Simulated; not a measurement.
## Two states of FeCO₃

```
CELL_PARAMETERS angstrom
0.00000 2.63849 9.30481
4.57001 0.00000 0.00000
0.00000 -2.63850 4.65240
ATOMIC_POSITIONS crystal
Fe 0.00000 0.00000 0.00000
Fe 0.50000 0.50000 0.00000
Fe 0.00000 0.50000 0.50000
Fe 0.50000 0.00000 0.50000
C 0.25000 0.00000 0.25000
C 0.75000 0.50000 0.25000
C 0.25000 0.50000 0.75000
C 0.75000 0.00000 0.75000
O 0.25000 0.27870 0.25000
O 0.75000 0.77870 0.25000
O 0.38935 0.86065 0.97130
O 0.88935 0.36065 0.97130
O 0.11065 0.86065 0.52870
O 0.61065 0.36065 0.52870
O 0.25000 0.22130 0.75000
O 0.75000 0.72130 0.75000
O 0.11065 0.63935 0.02870
O 0.61065 0.13935 0.02870
O 0.38935 0.63935 0.47130
O 0.88935 0.13935 0.47130
```

Method: PBE, with U_eff = 5.53 eV on Fe d (atomic projectors); PAW, plane waves to 420 eV, 3×4×5 (shifted by 0.5, 0.5, 0 steps) mesh, methfessel-paxton occupations (width 0.2834 eV), atoms fixed.

State A: Fe1 down, Fe2 down, Fe3 up, Fe4 up (collinear spin). State B: Fe1 up, Fe2 down, Fe3 up, Fe4 down (collinear spin).

Task: Which state is lower, and how do they differ?

Result: They are level within 1 meV an atom.

```json
{"state": "A", "free energy (meV/atom)": "0.0", "largest moment in a small sphere (μB)": "3.38", "net moment (μB/cell)": "0.00", "gap on mesh (eV)": "3.53", "pressure (GPa)": "34.5", "largest force (eV/Å)": "0.20"}
{"state": "B", "free energy (meV/atom)": "0.6", "largest moment in a small sphere (μB)": "3.39", "net moment (μB/cell)": "0.00", "gap on mesh (eV)": "3.45", "pressure (GPa)": "34.5", "largest force (eV/Å)": "0.23"}
```

Origin: a database entry at a rescaled volume. Caveats: an odd or shifted mesh can miss the band edges, so this level's true gap may be smaller; atoms or cell far from equilibrium; wide smearing; gaps of Fe, Co and Ni magnets come out low on these datasets.

Cost: of two timed runs behind this (inputs of 20 atoms), the shorter took 2.4 min of wall time and the longer 3.4 min, on 4 threads (processor not recorded). The program was a development build.
